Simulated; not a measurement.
# Ga2Cu (P4/mmm): reference runs

Reference runs on Ga2Cu: the cell as given and a disturbed copy.

Everything below comes from runs of the program. Logs are shortened: lines on timing, memory, paths and dates and some standing lists are left out, and cuts for length are marked.

**1. Starting point**

It takes space group P4/mmm (No. 123, tetragonal). Conventional cell: a = 2.830 Å, b = 2.830 Å, c = 5.839 Å, α = 90.00°, β = 90.00°, γ = 90.00°. Ga (site symmetry 4mm) has 1 Ga at 2.39 Å and 4 Cu at 2.64 Å as nearest neighbours. Cu (site symmetry 4/mmm) is surrounded by 8 Ga at 2.64 Å and 4 Cu at 2.83 Å.

**2. Single point, PBE**

input.yaml reads:

```yaml
crystal:
  lattice:
    - [2.83, 0.0, 0.0]
    - [0.0, 2.83, 0.0]
    - [0.0, 0.0, 5.839]
  atoms:
    - { symbol: Ga, position: [0.5, 0.5, 0.705] }
    - { symbol: Ga, position: [0.5, 0.5, 0.295] }
    - { symbol: Cu, position: [0.0, 0.0, 0.0] }
kpoints:
  mp_grid: { grid: [9, 9, 5] }
scf:
  occupations: { method: fermi_dirac, width: 0.05 }
hamiltonian:
  xc: pbe
  pseudopotentials: { kind: all_electron, lapw: { basis_error: 0.001 } }
output:
  forces: true
  stress: true
  eigenvalues: true
  populations: true
```

Potentials or basis: all-electron LAPW, scalar-relativistic.

Command:

```bash
dft run input.yaml --threads 2 --pin off --max-ram 6144MiB --backend cpu --events-out ev --progress --plain --runs-dir out
```

Output:

```text
Warning: RAYON_NUM_THREADS=2 ignored (pool sized by the plan → 2); use --threads N
Ga: projections on atomic orbitals take those of the free atom 1s2 2s2 2p6 3s2 3p6 3d10 4s2 4p1, of charge +0.00 (hamiltonian.pseudopotentials.projection_atoms)
Cu: projections on atomic orbitals take those of the free atom 1s2 2s2 2p6 3s2 3p6 3d10 4s1, of charge +0.00 (hamiltonian.pseudopotentials.projection_atoms)
LAPW: plane waves up to 9.449 Å⁻¹, error target 1.0e-3 eV per atom; small_component_spin mean_spin; Cu in spheres of 1.202 Å, 19 of its electrons in bands, Dirac shells []; Ga in spheres of 1.197 Å, 21 of its electrons in bands, Dirac shells [] (how accurate: hamiltonian.pseudopotentials.lapw.basis_error, Limitations)
Engine: dft, x86_64-unknown-linux-gnu
Pseudopotentials: kind: all_electron
Pseudopotential: Ga, LAPW, valence charge 21, lapw/all_electron/scalar/gaussian/Ga, Koelling and Harmon's equation, gaussian nucleus
Pseudopotential: Cu, LAPW, valence charge 19, lapw/all_electron/scalar/gaussian/Cu, Koelling and Harmon's equation, gaussian nucleus
Functional definition: PBE
  parameter kappa = 0.804
  parameter beta = 0.06672455060314922
  exchange = pbe_x(kappa = kappa, mu = beta*pi^2/3)
  correlation = pbe_c(beta = beta)
Crystal: 3 atoms, lattice volume = 46.764 Å³
Basis set: ecut = 340.14118842108627 eV, 661 PW (Γ), exchange–correlation at level 2
Bands: 37, of which v1, the nominal top of the filled ones, is band 31 counted from 1 (30 counted from 0)
Symmetry: 16 space group operations
Space group: P4/mmm (ITA 123), of the structure as read, at distance tolerance 3.6e-5 Å
k-points: 45 of 405
Non-local potential: Ga, projectors of the file, none
Non-local potential: Cu, projectors of the file, none
Initial density: superposition of atomic densities (chi_scale 0.1, normalization cell, long waves kept (reshape's long-wave potential 0.03 eV rms))
Initial wavefunctions: plane waves of lowest kinetic energy (no species holds an atomic orbital)
Functional: x = pbe(κ = 0.804, μ = 0.2195149727645171), c = pbe(β = 0.06672455060314922)
iter 1 solved again at ethr=5.45e-3 eV; its pass at ethr=1.00e-1 eV (dr2=3.33e0 eV) is discarded
SCF iter   1: F=—  HF=-150835.841523 eV  |F-HF|=—  |Δ(HF+E_count)|=         —  Δρ=6.27e-2  dr2=3.33e0  ethr=5.45e-3  ⟨swp⟩=2.0  Hψ=10371  notcnv=0
preconditioner: auto → Kerker (q_TF=auto, 2.852 Å⁻¹)  [metal: Δε(μ)=0.042 eV  Ē_g=15.208 eV  σ=0.050 eV  W_gap=0.20  n_scr=16 (ndim 8)  ℏωp=33.0 eV  f_vac=0.007  D(μ)=0.98/eV (n_scr^D=2)]
SCF iter   2: F=—  HF=-150840.587224 eV  |F-HF|=—  |Δ(HF+E_count)|=    4.75e0  Δρ=4.44e-2  dr2=2.28e0  ethr=5.45e-3  ⟨swp⟩=3.0  Hψ=5299  notcnv=0
SCF iter   3: F=—  HF=-150835.248068 eV  |F-HF|=—  |Δ(HF+E_count)|=    5.34e0  Δρ=2.35e-2  dr2=6.47e-1  ethr=3.73e-3  ⟨swp⟩=2.1  Hψ=4609  notcnv=0
SCF iter   4: F=—  HF=-150834.242959 eV  |F-HF|=—  |Δ(HF+E_count)|=    1.01e0  Δρ=1.43e-2  dr2=1.28e-1  ethr=1.06e-3  ⟨swp⟩=3.0  Hψ=5207  notcnv=0
SCF iter   5: F=—  HF=-150834.189958 eV  |F-HF|=—  |Δ(HF+E_count)|=         —  Δρ=6.24e-3  dr2=1.98e-2  ethr=2.09e-4  ⟨swp⟩=2.0  Hψ=4820  notcnv=0
the basis was enlarged: its passes take 135.2 KiB over the memory plan, 2 of 2 planned eigensolver slots
SCF iter   6: F=—  HF=-150834.175895 eV  |F-HF|=—  |Δ(HF+E_count)|=   1.41e-2  Δρ=3.10e-3  dr2=5.68e-3  ethr=3.24e-5  ⟨swp⟩=2.0  Hψ=4682  notcnv=0
iter 7 solved again at ethr=4.44e-7 eV; its pass at ethr=9.31e-6 eV (dr2=2.71e-4 eV) is discarded
SCF iter   7: F=—  HF=-150834.174222 eV  |F-HF|=—  |Δ(HF+E_count)|=   1.67e-3  Δρ=6.64e-4  dr2=2.71e-4  ethr=4.44e-7  ⟨swp⟩=2.0  Hψ=8085  notcnv=0
SCF iter   8: F=—  HF=-150834.174197 eV  |F-HF|=—  |Δ(HF+E_count)|=   2.48e-5  Δρ=2.23e-4  dr2=4.72e-5  ethr=4.44e-7  ⟨swp⟩=2.0  Hψ=4684  notcnv=0
SCF iter   9: F=—  HF=-150834.174163 eV  |F-HF|=—  |Δ(HF+E_count)|=   3.41e-5  Δρ=7.39e-5  dr2=3.60e-6  ethr=7.74e-8  ⟨swp⟩=2.0  Hψ=4682  notcnv=0
SCF iter  10: F=—  HF=-150834.174165 eV  |F-HF|=—  |Δ(HF+E_count)|=   2.11e-6  Δρ=7.09e-5  dr2=4.42e-6  ethr=5.90e-9  ⟨swp⟩=2.5  Hψ=4711  notcnv=0
SCF iter  11: F=—  HF=-150834.174163 eV  |F-HF|=—  |Δ(HF+E_count)|=   2.10e-6  Δρ=1.05e-5  dr2=8.73e-8  ethr=5.90e-9  ⟨swp⟩=2.0  Hψ=4682  notcnv=0
SCF iter  12: F=-150834.174163 eV  HF=-150834.174163 eV  |F-HF|=1.37e-9  |Δ(HF+E_count)|=  4.66e-10  Δρ=3.73e-6  dr2=1.16e-8  ethr=1.43e-10  ⟨swp⟩=2.0  Hψ=4683  notcnv=0
SCF 1 converged in 12 iterations: F = -150834.174163 eV  dr2 = 1.16e-8
SCF converged after 12 iterations
Free energy (F): -150834.174163 eV
Harris-Foulkes:  -150834.174163 eV  (|F-HF|=1.37e-9)
Internal energy: -150834.167870 eV  (E = F + TS)
E sigma→0 (E₀):  -150834.171016 eV
Entropy (-TS):   -0.006293 eV (-2.098 meV/atom)
Fermi energy:    13.842514 eV
--- Per-component energies (eV) ---
  E_band       = -1877.646352
  E_kinetic    = 153689.277480
  E_xc         = -5960.444768
  E_electrostatic = -298563.000582  (all electrons and nuclei)
  E_smearing   = -0.006293  (= −TS)
  E_closure    = 0.000000  (closes the sum)
  E_atoms      = -150824.421575  (free atoms, spherical and without spin; not in F)
  Σ components = -150834.174163   (vs F -150834.174163, Δ=0.00e0)
  Basis errors (estimates in eV, not in F): energy 3.8e-4 per atom: plane waves 3.4e-4 (1.9e-4 summed), levels above the bands 9.2e-54, relativity 2.2e-8, radial functions 3.1e-5, core shells 4.9e-10; eigenvalues (radial functions only) 5.9e-6; not estimated: angular momenta, meshes, grids; target (lapw.basis_error) 1.0e-3; muffin-tin radii Cu 1.202 Å, Ga 1.197 Å
--- Forces (eV/Å), atoms counted from 1 ---
  atom   1  Ga    -0.00000000     0.00000000     0.93622466
  atom   2  Ga    -0.00000000     0.00000000    -0.93622466
  atom   3  Cu     0.00000000     0.00000000     0.00000000
  max |Σ_I F_I| component: 4.34e-19 eV/Å
--- Stress (GPa, compression-positive) ---
        0.377184       0.000000       0.000000
        0.000000       0.377184       0.000000
        0.000000       0.000000       3.163238
  P = ⅓ Tr σ = 1.3059 GPa (13.059 kbar)
--- Band table (eV; the first three rows and the last of 45) ---
  k-point 0: bands = ["-129.8854", "-129.8836", "-99.3217", "-80.6230", "-80.6230", "-80.6214", "-80.6214", "-80.6043", "-80.5841", "-56.7319", "-56.6669", "-56.6669", "-1.3512", "-1.2628", "-1.2057", "-1.0159", "-1.0159", "-0.9008", "-0.8706", "-0.8465", "-0.8097", "-0.8097", "2.6254", "6.5226", "7.7565", "9.9011", "10.6699", "10.7155", "10.7155", "11.0552", "20.2405", "20.5305", "20.5305", "22.7714", "24.3560", "24.5380", "24.5380"]
  k-point 1: bands = ["-129.8854", "-129.8836", "-99.3217", "-80.6230", "-80.6230", "-80.6214", "-80.6214", "-80.6043", "-80.5842", "-56.7319", "-56.6669", "-56.6669", "-1.3373", "-1.2607", "-1.2078", "-1.0134", "-1.0134", "-0.9115", "-0.8700", "-0.8471", "-0.8123", "-0.8123", "2.8025", "5.4508", "8.9396", "9.9011", "10.7129", "10.7129", "10.8646", "11.0552", "18.0332", "20.7536", "20.7536", "23.6940", "23.6940", "24.4353", "25.0140"]
  k-point 2: bands = ["-129.8854", "-129.8836", "-99.3217", "-80.6230", "-80.6230", "-80.6214", "-80.6214", "-80.6043", "-80.5842", "-56.7319", "-56.6669", "-56.6669", "-1.3134", "-1.2570", "-1.2115", "-1.0093", "-1.0093", "-0.9304", "-0.8690", "-0.8482", "-0.8166", "-0.8166", "3.3334", "4.2405", "9.8263", "9.9012", "10.7088", "10.7088", "11.0552", "11.9206", "15.4646", "21.4036", "21.4036", "22.4323", "22.4323", "24.6140", "25.7131"]
  k-point 44: bands = ["-129.8849", "-129.8832", "-99.3198", "-80.6267", "-80.6267", "-80.6251", "-80.6251", "-80.6037", "-80.5837", "-56.7294", "-56.6813", "-56.6813", "-1.1801", "-1.1683", "-1.1616", "-1.1603", "-1.1227", "-0.9286", "-0.9277", "-0.7695", "-0.7502", "-0.6934", "8.7949", "9.4047", "9.7392", "10.6265", "11.1750", "11.2656", "12.2206", "13.0611", "14.1379", "14.4283", "15.5898", "17.4487", "18.2143", "18.5826", "20.9998"]
--- Löwdin populations: 3 sites ---
  site symbol       q [e]
     0     Ga     31.3358
     1     Ga     31.3358
     2     Cu     28.2190
  spilling = 0.001204 (of n_electrons = 91.000000)
```

Run time: 48 s. Hardware: 2 threads of Intel Xeon at 2.50GHz (Skylake/Cascade Lake), shared host; peak memory 0.45 GiB.

What came out:

- Free energy: -150834.1742 eV
- Pressure: 1.3 GPa
- Largest force: 0.936 eV/Å
- Band gap on the k mesh: none (metal or under the smearing width)
- Loewdin charges: Ga -0.34; Cu +0.78 e

Forces in eV/Å, atoms in the order of the input:
```
Ga   0.000  0.000  0.936
Ga   0.000  0.000 -0.936
Cu   0.000  0.000  0.000
```

Stress tensor (GPa, compression positive):
```
0.38 0.00 0.00
0.00 0.38 0.00
0.00 0.00 3.16
```

**3. Equation of state, PBE**

Potentials or basis: all-electron LAPW, scalar-relativistic.

This step only gathers the single runs of the series.

What came out:

```yaml
Equilibrium_volume: 15.82 Å³/atom
Bulk_modulus_at_fixed_shape_and_positions: 84 GPa
Pressure_derivative_of_the_bulk_modulus: 4.8
```

Energy against volume, from the lowest point:
```
volume (Å³/atom)  energy (meV/atom)
          14.653              26.12
          14.964              13.47
          15.276               5.20
          15.588               0.85
          15.900               0.00
          16.212               2.27
          16.523               7.33
```

Caveat: the cell was scaled at fixed shape and fractional positions, which overstates the stiffness of a crystal with free parameters, most of all of layers and chains.

**4. Single point, PBE (atoms moved at random, drawn with an rms of 0.05 Å)**

Changes to input.yaml since step 2:

```diff
@@ -6,5 +6,5 @@
   atoms:
-    - { symbol: Ga, position: [0.5, 0.5, 0.705] }
-    - { symbol: Ga, position: [0.5, 0.5, 0.295] }
-    - { symbol: Cu, position: [0.0, 0.0, 0.0] }
+    - { symbol: Ga, position: [0.502549, 0.494908, 0.707385] }
+    - { symbol: Ga, position: [0.515582, 0.504474, 0.295335] }
+    - { symbol: Cu, position: [-0.015343, -0.010675, -0.003863] }
 kpoints:
```

Command:

```bash
dft run input.yaml --threads 2 --pin off --max-ram 6144MiB --backend cpu --events-out ev --progress --plain --runs-dir out
```

It took 4.9 min on 2 threads of Intel Xeon at 2.50GHz (Skylake/Cascade Lake), shared host; peak memory 0.92 GiB.

Results (log left out):

```yaml
Free_energy: -150834.1756 eV
Pressure: 1.4 GPa
Largest_force: 0.881 eV/Å
Band_gap_on_the_k_mesh: none (metal or under the smearing width)
Loewdin_charges: Ga -0.34, -0.33; Cu +0.78 e
```

Forces on the atoms (eV/Å):
```
Ga  -0.090 -0.036  0.744
Ga  -0.082 -0.037 -0.877
Cu   0.173  0.073  0.133
```

Stress tensor (GPa, compression positive):
```
 0.68  0.07 -0.14
 0.07  0.73 -0.15
-0.14 -0.15  2.90
```

Levels at points of the mesh, in eV from the Fermi level:
```
           k point  band 29  band 30  band 31  band 32  band 33  band 34
(0.00, 0.00, 0.00)    -3.14    -2.80     6.37     6.70     6.71     8.96
```

**5. Summary**

| task | cell | cutoff (eV) | gap on the mesh (eV) | pressure (GPa) | largest force (eV/Å) |
| --- | --- | --- | --- | --- | --- |
| single point | as given | 340 | none | 1.3 | 0.94 |
| equation of state | as given | - | - | - | - |
| single point | atoms moved at random, drawn with an rms of 0.05 Å | 336 | none | 1.4 | 0.88 |

Alike in all rows: level PBE; potentials or basis all-electron LAPW, scalar-relativistic; no spin polarisation; k mesh 9 × 9 × 5; smearing fermi-dirac 0.05 eV; basis error allowed 0.001 eV/atom.

Caveats: the cell was scaled at fixed shape and fractional positions, which overstates the stiffness of a crystal with free parameters, most of all of layers and chains (some runs).

Compare energies only between runs with the same functional and basis.
